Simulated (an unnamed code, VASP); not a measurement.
## One calculation of AlPt3, two programs

```xyz
4
Lattice="3.8899 0.0000 0.0000 0.0000 3.8899 0.0000 0.0000 0.0000 3.8899" Properties=species:S:1:pos:R:3 pbc="T T T"
Al    0.0000    0.0000    0.0000
Pt    0.0000    1.9450    1.9450
Pt    1.9450    1.9450    0.0000
Pt    1.9450    0.0000    1.9450
```

The cell comes from a database or a generator and needn't be the stable form of this composition.

Alike in both runs: task single point; functional PBE; k mesh 6 × 6 × 6; occupations gaussian, width 0.1 eV; no spin polarisation.

|  | VASP | unnamed code |
| --- | --- | --- |
| version | VASP 6.6.1 | unnamed code |
| potentials or method | VASP PAW PBE potentials, release 64 (Al, Pt) | scalar-relativistic, plane waves, PAW |
| plane-wave cutoff (eV) | 520 | 420 |
| valence electrons in the cell | 33 | 57 |

VASP gave:

- gap on the k mesh at the Fermi level (eV): none
- pressure (GPa): 5.1

**Question.** What did the unnamed code give for the same quantities?

**Answer.** gap on the k mesh at the Fermi level (eV): none; pressure (GPa): 5.5.

A gap of «none» marks a metal or a gap that the smearing closes. The functional is the same, so the differences come from potentials, cutoffs and numerics. The two sets of potentials don't hold the same shells in valence.

The runs have no spin-orbit coupling, so splittings on Pt are missing.

Time and hardware:

|  | VASP | unnamed code |
| --- | --- | --- |
| wall time | not given | 4.6 s |
| run on | 1 core | 1 thread |
| processor | Intel Xeon 6975P-C (Granite Rapids) | AMD EPYC (Zen 3) |
| launch command | `mpirun -np 1 vasp_std > vasp.out` | `dft run input.yaml --threads 1 --pin off --max-ram 2560MiB --backend cpu --events-out ev --progress --plain --runs-dir out` |

Each run was timed once on a shared host, so it is rough. A time includes anything else that the run computed. The unnamed code was a development build. These times show the scale of the cost.
